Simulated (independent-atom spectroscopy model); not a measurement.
# Neutron scattering length density of Ba₂LaReO₆

Material: Ba₂LaReO₆, density 7.402 g/cm³ (from a cell in the Crystallography Open Database). Computed from tabulated neutron scattering lengths and cross sections; absorption goes as the wavelength, and magnetic scattering is left out.

Input settings:

```yaml
task: "neutron"
elements: ["Ba", "La", "Re", "O"]
counts: [2, 1, 1, 6]
density: 7.402   # g/cm^3
wavelength: 1.0   # A
hydrogen: "none present"
```

Wavelength 1 Å.

| Item | Value |
| --- | --- |
| Scattering length density | 4.00 × 10⁻⁶ Å⁻² |
| Critical q | 0.0142 Å⁻¹ |
| Absorption coefficient | 0.359 cm⁻¹ |
| Incoherent coefficient | 0.0149 cm⁻¹ |
| N × coherent cross section (no crystal structure) | 0.327 cm⁻¹ |
| 1/e length, absorption and incoherent | 26.7 mm |
| X-ray scattering length density at Cu Kα (rₑNΣf₁, Henke) | 51.3 × 10⁻⁶ Å⁻² |
